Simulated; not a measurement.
**Te2Rh: response to biaxial strain in the a-b plane**

An exercise on one series of results from a longer session: the logs are not shown, and one member is left open.

The COD entry's cell or inner coordinates are ideal or old and differ from later refinements, so a difference from it is no clean test against experiment.

Method: DFT PBEsol, scalar-relativistic, plane waves, PAW.

2 further runs of the same task are left out: 2 set aside as unsound or not needed.

## The starting structure

Symmetry: P-3m1, No. 164, trigonal system. Conventional cell: a = 3.913 Å, b = 3.913 Å, c = 5.292 Å, α = 90.00°, β = 90.00°, γ = 120.00°. Te (site symmetry 3m) has 3 Rh at 2.63 Å as nearest neighbours. Around Rh (site symmetry -3m) lie 6 Te at 2.63 Å.

Structure file:

```cif
data_structure
_symmetry_space_group_name_H-M 'P-3m1'
_symmetry_Int_Tables_number 164
_cell_length_a 3.9131
_cell_length_b 3.9131
_cell_length_c 5.2924
_cell_angle_alpha 90.000
_cell_angle_beta 90.000
_cell_angle_gamma 120.000
_cell_volume 70.18
loop_
_atom_site_label
_atom_site_type_symbol
_atom_site_symmetry_multiplicity
_atom_site_Wyckoff_symbol
_atom_site_fract_x
_atom_site_fract_y
_atom_site_fract_z
_atom_site_occupancy
Te1 Te 2 d 0.33333 0.66667 0.25621 1
Rh1 Rh 1 a 0.00000 0.00000 0.00000 1
```

It is the result of an earlier relaxation at this level (volume 23.39 Å³/atom; gap on the mesh: none (metal)).

The unstrained cell comes from an earlier run at this level (3 atoms, E(σ→0) -20142.9865 eV, gap none (metal)).

Set-up of the first run:

Contents of input.yaml:

```yaml
crystal:
  lattice:
    - [3.8347944834, 0.0, 0.0]
    - [-1.9173972417, 3.3210294409, 0.0]
    - [0.0, 0.0, 5.3559060417]
  atoms:
    - { symbol: Te, position: [0.3333333333, 0.6666666667, 0.2562054654] }
    - { symbol: Te, position: [0.6666666667, 0.3333333333, 0.7437945346] }
    - { symbol: Rh, position: [0.0, 0.0, 0.0] }
basis:
  ecutwfc: 420
kpoints:
  mp_grid: { grid: [12, 12, 8] }
hamiltonian:
  xc: pbesol
scf:
  occupations: { method: gaussian, width: 0.1 }
output:
  forces: true
  stress: true
  eigenvalues: true
relax:
  adjacent_minimum: "off"
  f_tol: 0.008
  max_steps: 40
  cell: { stress_tol: 0.015, fix: [a, b, gamma] }
```

Command:

```
dft run input.yaml --threads 1 --pin off --max-ram 1331MiB --backend cpu --events-out ev --progress --plain --runs-dir out
```

Steps of the session up to this table: At -2.0 %; Strain +2.0 %; The cell strained by -4.0 %; Strain +4.0 %; The cell strained by -6.0 %; The cell strained by +6.0 %.

One table of the session follows, with a row left open; its other results are not shown here.

Lengths are those of the vectors of the cell that was run; stresses in GPa:

| strain (%) | ΔE (meV/atom) | a (Å) | b (Å) | c (Å) |
| --- | --- | --- | --- | --- |
| -6.0 | 72.5 | 3.678 | 3.678 | 5.754 |
| -4.0 | ? | ? | ? | ? |
| -2.0 | 7.5 | 3.835 | 3.835 | 5.426 |
| +0.0 | 0.0 | 3.913 | 3.913 | 5.292 |
| +2.0 | 6.9 | 3.991 | 3.991 | 5.174 |
| +4.0 | 26.6 | 4.070 | 4.070 | 5.059 |
| +6.0 | 57.9 | 4.148 | 4.148 | 4.956 |

Estimate the missing values for strain (%) = -4.0.

Worked estimate for «ΔE (meV/atom)». A straight line through the neighbours (-6.0, 72.5) and (-2.0, 7.5) gives 72.5 + (7.5 − 72.5) × (-4.0 + 6.0) / (-2.0 + 6.0) = 40.0; a parabola fitted to 3 rows on both sides gives 31.7.

As computed: ΔE (meV/atom): 31.2; a (Å): 3.757; b (Å): 3.757; c (Å): 5.577. In «ΔE (meV/atom)» the line misses by +8.8 and the parabola by +0.5.

ΔE is over the unstrained cell. Stress in GPa, positive in compression, on the Cartesian axes of the input. 

Wall-clock times with 3 atoms in the input: PBEsol single point, 14 s; PBEsol cell relaxation (7 runs), 31 s to 2 min each. They ran on one thread of AMD EPYC 9R45 (Zen 5), where recorded. Each time covers all that its run computed. Some hosts were shared with other jobs. The program was a development build.
